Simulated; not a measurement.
# PdPt: the effect of functional

PdPt:

```
Pt Pd
1.0
     1.39256    0.80400    4.59057
    -1.39256    0.80400    4.59057
     0.00000   -1.60799    4.59057
Pt Pd
1 1
Direct
  0.50000 0.50000 0.50000
  0.00000 0.00000 0.00000
```

The cell comes from a database or a generator and needn't be the stable form of this composition.

The cell isn't the ideal one: volume scaled by 1.02.

Alike in all runs:

```yaml
Program: an electronic-structure code
Task: single point
Potentials_or_basis: built-in PAW
k_mesh: 11 × 11 × 11
Occupations: fermi-dirac, width 0.05 eV
Spin: no spin polarisation
```

| functional | cutoff | pressure (GPa) |
| --- | --- | --- |
| LDA | 420 eV (not typed: the program's choice for these potentials) | -15.1 |
| PBEsol | 420 eV (not typed: the program's choice for these potentials) | ? |
| r2SCAN | 500 eV (not typed: the program's choice for these potentials) | -5.1 |

What does the run with functional PBEsol give?

Pressure -9.8 GPa.

Caveats: the PAW data sets come from PBE, with cores solved anew for the run's functional, which leaves a small shift of forces and pressure.

Runs at the PBE level aren't shown here.

Wall-clock times with 2 atoms in the input: LDA single point, 3.6 s; PBEsol single point, 4.5 s; r2SCAN single point, 11 s. They ran on one thread of Intel Xeon at 2.3 GHz. This isn't a like-for-like benchmark. The hosts were shared with other jobs. The program was a development build.
